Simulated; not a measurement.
Nb3Si, DFT, LDA, all-electron PAW with datasets made for the crystal, scalar-relativistic, run on 1 thread of Arm Neoverse V2 on a shared host.

The cell comes from COD entry 1538028, which wasn't checked; take it as a given geometry. The listed cell was then made from it by scaling, straining or moving an atom.

Command: `dft run input.yaml --threads 1 --pin off --max-ram 4096MiB --backend cpu --events-out ev --progress --plain --runs-dir out`

```yaml
crystal:
  lattice:
    - [4.22, 0.0, 0.0]
    - [0.0, 4.22, 0.0]
    - [0.0, 0.0, 4.2622]
  atoms:
    - { symbol: Nb, position: [0.0, 0.5, 0.5] }
    - { symbol: Nb, position: [0.5, 0.0, 0.5] }
    - { symbol: Nb, position: [0.5, 0.5, 0.0] }
    - { symbol: Si, position: [0.0, 0.0, 0.0] }
kpoints:
  mp_grid: { grid: [8, 8, 8] }
scf:
  occupations: { method: fermi_dirac, width: 0.05 }
hamiltonian:
  xc: lda
  pseudopotentials: { kind: all_electron, datasets: crystal }
output:
  forces: true
  stress: true
  eigenvalues: true
  efg: { contact_densities: true }
```

How large is the problem that the program sets up?

75 irreducible k-points, 619 plane waves at Γ, 35 bands.

About how long does it take, and how much memory does it use?

27 s of wall time for 10 SCF iterations, with a peak of 0.67 GiB. Times on shared machines scatter by tens of per cent.

And the same cell and mesh by PAW with the default files, asked for forces, stress, eigenvalues, efg, on the same hardware?

8.2 s, peak memory 0.42 GiB.
